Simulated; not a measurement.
Crystal: LuAs.

```
Lu As
1.0
     0.00000    2.83819    2.83819
     2.83819    0.00000    2.83819
     2.83819    2.83819    0.00000
Lu As
1 1
Direct
  0.50000 0.50000 0.50000
  0.00000 0.00000 0.00000
```

The cell is a database's computed one.

Base run:

```yaml
Program: an electronic-structure code
Functional: PBEsol
Potentials_or_basis: all-electron PAW datasets made for the crystal
Cutoff: 340 eV (chosen from the basis error)
k_mesh: 6 × 6 × 6
Occupations: fermi-dirac, width 0.05 eV
Spin: no spin polarisation
```

Its results: band gap on the k mesh none (metal or under the smearing width); pressure -2.7 GPa.

Task: The run is repeated on the same cell with these changes: functional from PBEsol to PBE0; cutoff from 340 eV (chosen from the basis error) to 380 eV (chosen from the basis error). What comes out?

Result: Band gap on the k mesh none (metal or under the smearing width); pressure 1.2 GPa.

Caveats: the k mesh is thin for a metal, which can move the energy by tens of meV per atom.

The runs don't all hold the same shells in valence.

Wall time of the runs with 2 atoms in the input: PBEsol single point, 4 s; PBE0 single point, 6.3 min. They ran on 2 threads of Arm Neoverse V1. This isn't a like-for-like benchmark. The hosts were shared with other jobs. The program was a development build.
